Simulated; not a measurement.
## P₂O₃: field gradients at two levels of theory

Cell: a COD entry, its atoms then relaxed with PBE in this cell.

```
P O
1.0
     6.43000    0.00000    0.00000
     0.00000    7.88700    0.00000
    -1.87878    0.00000    6.54779
P O
8 12
Direct
  0.75340 0.25000 0.49511
  0.24660 0.75000 0.50489
  0.36036 0.25000 0.64671
  0.63964 0.75000 0.35329
  0.75425 0.43826 0.87377
  0.24575 0.93826 0.12623
  0.24575 0.56174 0.12623
  0.75425 0.06174 0.87377
  0.82290 0.25000 0.98198
  0.17710 0.75000 0.01802
  0.48588 0.41223 0.78746
  0.51412 0.91223 0.21254
  0.51412 0.58777 0.21254
  0.48588 0.08777 0.78746
  0.82324 0.41254 0.65721
  0.17676 0.91254 0.34279
  0.17676 0.58746 0.34279
  0.82324 0.08746 0.65721
  0.48527 0.25000 0.46255
  0.51473 0.75000 0.53745
```

Sites (sets of like atoms) are named by element and the number of their first atom in this list.

First run. Level of theory: DFT, PBE, plane waves and PAW, scalar-relativistic, 420 eV cutoff, Γ-centred 4×3×4 k-points, Fermi–Dirac smearing 0.01 eV.

```json
{"site": "P1", "atom": "1", "V_zz (10²¹ V/m²)": "-16.06", "η": "0.01"}
{"site": "P3", "atom": "3", "V_zz (10²¹ V/m²)": "-15.94", "η": "0.00"}
{"site": "P5", "atom": "5", "V_zz (10²¹ V/m²)": "-15.85", "η": "0.01"}
{"site": "O9", "atom": "9", "V_zz (10²¹ V/m²)": "11.74", "η": "0.49"}
{"site": "O11", "atom": "11", "V_zz (10²¹ V/m²)": "11.54", "η": "0.52"}
{"site": "O15", "atom": "15", "V_zz (10²¹ V/m²)": "11.53", "η": "0.51"}
{"site": "O19", "atom": "19", "V_zz (10²¹ V/m²)": "11.60", "η": "0.53"}
```

Second run. The same atoms and settings, except that the functional is r2SCAN and the cutoff is 500 eV.

(1) Given the first result, estimate the second.

Answers

(1) 

```json
{"site": "P1", "atom": "1", "V_zz": "-16.51", "η": "0.01", "change of V_zz": "-0.45"}
{"site": "P3", "atom": "3", "V_zz": "-16.39", "η": "0.00", "change of V_zz": "-0.45"}
{"site": "P5", "atom": "5", "V_zz": "-16.32", "η": "0.01", "change of V_zz": "-0.47"}
{"site": "O9", "atom": "9", "V_zz": "12.27", "η": "0.48", "change of V_zz": "+0.53"}
{"site": "O11", "atom": "11", "V_zz": "12.03", "η": "0.52", "change of V_zz": "+0.49"}
{"site": "O15", "atom": "15", "V_zz": "12.04", "η": "0.50", "change of V_zz": "+0.51"}
{"site": "O19", "atom": "19", "V_zz": "12.07", "η": "0.52", "change of V_zz": "+0.47"}
```

The largest change of V_zz is on O9, from 11.74 to 12.27. In per cent, |V_zz| changes by +3 on P, +4 to +5 on O (all sites that start above 0.5).

For the second run: The largest force is 0.5 eV/Å, so the atoms aren't at the calculated equilibrium and relaxing them would move these values.

Cost: of two timed runs behind this (inputs of 20 atoms), the shorter took 52 s of wall time and the longer 97 s, on 4 threads of Arm Neoverse N1. Launch command: `dft run input.yaml --threads 4 --pin off --max-ram 8192MiB --backend cpu --events-out ev --progress --plain --runs-dir out`. The hosts were shared with other jobs. The program was a development build.
